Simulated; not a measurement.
# TiSe under changes of volume

One of the cells (17.058 Å³/atom); the others are scaled copies at fixed shape and fractional positions:

```
Se Ti
1.0
     3.55900    0.00000    0.00000
    -1.77950    3.08218    0.00000
     0.00000    0.00000    6.22000
Se Ti
2 2
Direct
  0.66667 0.33333 0.75000
  0.33333 0.66667 0.25000
  0.00000 0.00000 0.50000
  0.00000 0.00000 0.00000
```

| Property | Result |
| --- | --- |
| Program | unnamed code |
| Functional | LDA |
| Potentials or basis | all-electron LAPW, scalar-relativistic |
| Cutoff | 246 eV (chosen from the basis error) |
| Basis error allowed | 0.002 eV/atom |
| k mesh | 9 × 9 × 5 |
| Occupations | fermi-dirac, width 0.05 eV |
| Spin | no spin polarisation |

```csv
volume (Å³/atom),energy over the lowest point (meV/atom),pressure (GPa)
16.034,?,?
16.375,0.00,1.2
16.716,0.59,-1.5
17.058,6.65,-4.0
17.399,17.60,-6.1
17.740,32.87,-8.1
18.081,52.09,-9.8
```

Question: What does the run at 16.034 Å³/atom give?

Answer: Energy over the lowest point 5.58 meV/atom; pressure 4.2 GPa.

Worked out: A Birch-Murnaghan fit of order 3 (a polynomial in V^(-2/3)) to the other rows has its minimum at 16.51 Å³/atom with B0 = V·E''(V) = 132 GPa and B' = 4.4 at fixed shape and positions, which overstates the stiffness. It gives 5.49 meV/atom at 16.034 Å³/atom, against the run's 5.58, and -dE/dV = 4.1 GPa, against 4.2.

Energies are extrapolated to zero smearing.

Cost: 7 timed runs behind this (LDA single point; inputs of 4 atoms) needed 12 to 13 s of wall time each (median 12 s), on 2 threads of Arm Neoverse V2. Launch command: `dft run input.yaml --threads 2 --pin off --max-ram 8192MiB --backend cpu --events-out ev --progress --plain --runs-dir out`. The hosts were shared with other jobs. The program was a development build.
